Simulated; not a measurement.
LuH2: the effect of functional

The system is LuH2.

```
CELL_PARAMETERS angstrom
0.00000 2.51650 2.51650
2.51650 0.00000 2.51650
2.51650 2.51650 0.00000
ATOMIC_POSITIONS crystal
Lu 0.00000 0.00000 0.00000
H 0.75000 0.75000 0.75000
H 0.25000 0.25000 0.25000
```

Alike in all runs:

| Item | Value |
| --- | --- |
| Program | unnamed code |
| Task | band structure |
| Potentials or basis | all-electron LAPW, scalar-relativistic |
| Basis error allowed | 0.002 eV/atom |
| k mesh | 9 × 9 × 9 |
| Occupations | fermi-dirac, width 0.05 eV |
| Spin | no spin polarisation |

```csv
functional,cutoff,pressure (GPa)
PBEsol,234 eV (chosen from the basis error),?
LDA,233 eV (chosen from the basis error),-6.8
r2SCAN,235 eV (chosen from the basis error),-2.2
```

Problem. What does the run with functional PBEsol give?

Solution. Pressure -4.0 GPa.

Wall-clock times with 3 atoms in the input: LDA band structure, 6.6 s; PBEsol band structure, 7 s; r2SCAN band structure, 10 s. They ran on 2 threads of Arm Neoverse V1. This isn't a like-for-like benchmark. The hosts were shared with other jobs. The program was a development build.
